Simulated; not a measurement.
KNbO3: a sublattice moved along a line

All numbers below come from DFT PBEsol, scalar-relativistic, plane waves, PAW. Cutoff 420 eV, Γ-centred 8×8×8 k-points, Gaussian smearing of 0.05 eV. No spin polarisation. Energies are free energies at this smearing, counted from the undisturbed cell; pressure is positive in compression.

Zero of the scan (as given, not relaxed at this level; it stands at -2.1 GPa, and it needn't be the usual structure):

```
K Nb O
1.0
     3.99600    0.00000    0.00000
     0.00000    3.99600    0.00000
     0.00000    0.00000    4.06300
K Nb O
1 1 3
Direct
  0.00000 0.00000 0.01800
  0.50000 0.50000 0.50000
  0.50000 0.50000 0.04400
  0.50000 0.00000 0.54000
  0.00000 0.50000 0.54000
```

Every K atom is moved by x along the Cartesian unit vector (0.577, 0.577, 0.577); the cell and all other atoms stay fixed.

| x (Å) | ΔE (meV/cell) | force along x on the moved atoms (eV/Å) | pressure (GPa) | gap on the mesh (eV) |
| --- | --- | --- | --- | --- |
| -0.2000 | 67.6 | 0.73 | -1.4 | 1.56 |
| -0.1000 | 15.0 | 0.33 | -1.9 | 1.54 |
| 0.0000 | 0.0 | -0.02 | -2.1 | 1.53 |
| 0.0500 | 5.4 | -0.19 | -2.1 | 1.53 |
| 0.1500 | ? | ? | -1.8 | 1.52 |
| 0.2000 | 74.1 | -0.74 | -1.6 | 1.52 |

Q: Give the withheld values.

A: ΔE (meV/cell) at x (Å) = 0.1500: 42.0; force along x on the moved atoms (eV/Å) at x (Å) = 0.1500: -0.55.

Many cubic perovskites lower their energy by tilts or polar distortions; a scan of this one displacement doesn't rule them out.

Time and hardware: 6 of the runs behind this (PBEsol single point; inputs of 5 atoms) needed 7.1 to 14 s of wall time each (median 14 s), on one thread (processor not recorded). The program was a development build.
